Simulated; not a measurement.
Crystal: Ta2O5.

```xyz
7
Lattice="3.6770 0.0000 0.0000 0.0000 3.8970 0.0000 0.0000 0.0000 6.2170" Properties=species:S:1:pos:R:3 pbc="T T T"
Ta    0.0000    0.0000    0.0000
Ta    1.8385    0.0000    3.1085
O     0.0000    1.9485    0.0000
O     1.8385    0.0000    0.0000
O     1.8385    1.9485    3.1085
O     0.0000    0.0000    4.2338
O     0.0000    0.0000    1.9832
```

```yaml
Program: an electronic-structure code
Task: relaxation of cell and atoms
Functional: PBEsol
Potentials_or_basis: built-in PAW
Cutoff: "420 eV (not typed: the program's choice for these potentials)"
k_mesh: 7 × 7 × 5
Occupations: fermi-dirac, width 0.05 eV
Spin: no spin polarisation
Hubbard_terms: Ta d U = 8 eV
```

At the start: volume 12.73 Å³/atom.

Q: How do energy, volume and symmetry change on relaxing?

A: It ends after 10 steps and the volume is 13.29 Å³/atom (+4.4 %); space group Pmmm (No. 47, to 0.05 Å).

The path:
| step | energy change (eV) | largest force (eV/Å) | volume (Å³) |
| --- | --- | --- | --- |
| 1 | 0.0000 | 0.9494 | 89.09 |
| 2 | -0.1938 | 0.5860 | 92.93 |
| 3 | -0.2059 | 0.0017 | 92.72 |
| 4 | -0.2070 | 0.0045 | 92.70 |
| 5 | -0.2070 | 0.0001 | 92.73 |
| 6 | -0.2323 | 0.0003 | 92.73 |
| 7 | -0.2319 | 0.0020 | 92.99 |
| 8 | -0.2330 | 0.0020 | 92.99 |
| 9 | -0.2330 | 0.0001 | 93.01 |
| 10 | -0.2330 | 0.0001 | 93.01 |

Final structure:
```cif
data_structure
_symmetry_space_group_name_H-M 'P 1'
_symmetry_Int_Tables_number 1
_cell_length_a 3.6896
_cell_length_b 3.8713
_cell_length_c 6.5116
_cell_angle_alpha 90.000
_cell_angle_beta 90.000
_cell_angle_gamma 90.000
_cell_volume 93.01
loop_
_atom_site_label
_atom_site_type_symbol
_atom_site_fract_x
_atom_site_fract_y
_atom_site_fract_z
_atom_site_occupancy
Ta1 Ta 0.00000 0.00000 0.00000 1
Ta2 Ta 0.50000 0.00000 0.50000 1
O1 O 0.00000 0.50000 0.00000 1
O2 O 0.50000 0.00000 0.00000 1
O3 O 0.50000 0.50000 0.50000 1
O4 O 0.00000 0.00000 0.67940 1
O5 O 0.00000 0.00000 0.32060 1
```

Caveat: the plane-wave basis is chosen anew once the cell has moved, so the energies of steps on either side of that aren't comparable; the pressure holds a Pulay correction of +0.7 GPa for the finite cutoff; the PAW data sets come from PBE, with cores solved anew for the run's functional, which leaves a small shift of forces and pressure.

The PBEsol+U cell relaxation behind this (7 atoms in its input) took 33 s (wall time) on 4 threads of Intel Xeon Platinum 8259CL (Skylake/Cascade Lake), with a peak memory of 0.64 GiB. Command: `dft run input.yaml --threads 4 --pin off --max-ram 11264MiB --backend cpu --events-out ev --progress --plain --runs-dir out`. The host was shared with other jobs. The program was a development build.
